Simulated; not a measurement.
## SrHg (Pm-3m): electronic heat capacity and spin susceptibility from the density of states

Theory: DFT PBE, scalar-relativistic, plane waves, PAW.

Cutoff 420 eV; k points 10×10×10 on the computed 2-atom cell (Γ-centred); Gaussian smearing, width 0.10 eV; no spin polarisation.

Relaxed cell: Pm-3m, a = 4.016 Å, b = 4.016 Å, c = 4.016 Å, α = 90.00°, β = 90.00°, γ = 90.00°, 2 atoms in the primitive cell. Whether it is the stable form of this composition wasn't checked.

The density of states at the Fermi level is 1.364 states/eV in the cell of 2 atoms (1 formula unit; both spins, tetrahedra on a 15×15×15 mesh).

Problem. What Sommerfeld coefficient and Pauli susceptibility does this give?

Solution. Per formula unit N(E_F) = 1.364 states/eV. γ = (π²/3) k_B² N(E_F) N_A = 2.357 mJ/(mol K²) per state/eV, so γ = 3.2 mJ/(mol K²), a mole of formula units. χ_P = μ_B² N(E_F) N_A = 3.23×10⁻⁵ emu/mol per state/eV gives 4.4×10⁻⁵ emu/mol. This is the bare band result: a measured γ of the same phase is as a rule larger by a factor 1 + λ from phonons and spin fluctuations, the spin part of χ is larger by the Stoner factor, and a measured χ also holds orbital and core terms. N(E_F) at one energy is sensitive to the mesh where the density of states has sharp peaks.

Spin-orbit coupling is left out, which matters for the bands of heavy elements.

Timing: the PBE single point behind this (2 atoms in its input) needed 27 s of wall time on one thread (processor not recorded). The program was a development build.
